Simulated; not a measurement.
**FeO: single point with PBEsol**

The system is FeO.

```xyz
2
Lattice="-1.6021 1.6021 2.0834 1.6021 -1.6021 2.0834 1.6021 1.6021 -2.0834" Properties=species:S:1:pos:R:3 pbc="T T T"
Fe    0.0000    0.0000    0.0000
O     0.0000    0.0000    2.0834
```

The cell comes from a database or a generator and needn't be the stable form of this composition.

| Property | Result |
| --- | --- |
| Program | unnamed code |
| Task | single point |
| Functional | PBEsol |
| Potentials or basis | built-in PAW |
| Cutoff | 420 eV (not typed: the program's choice for these potentials) |
| k mesh | 10 × 10 × 10 |
| Occupations | fermi-dirac, width 0.05 eV |
| Spin | collinear spin, ferromagnetic start |
| Starting moments | [6.0, 0.0] μB |
| Fixed moment | 6 μB |

```
Pressure        : 32.7 GPa
Net moment      : 6.00 μB per cell
Absolute moment : 6.00 μB per cell
Site moments    : Fe +4.14; O +0.87 μB
```

Stress tensor (GPa, compression positive):
```
30.14  0.00  0.00
 0.00 30.14  0.00
 0.00  0.00 37.91
```

Wall time 4.5 s on 2 threads of Arm Neoverse V1, with other jobs on the host, peak memory 0.33 GiB.

Caveat: the pressure on the cell as given is tens of GPa; the pressure holds a Pulay correction of +0.6 GPa for the finite cutoff; the total moment is fixed, so each spin has its own Fermi level; a cell with one magnetic atom can't hold antiferromagnetic order, which such compounds often take; the PAW data sets come from PBE, with cores solved anew for the run's functional, which leaves a small shift of forces and pressure; the thresholds are loose for stress.
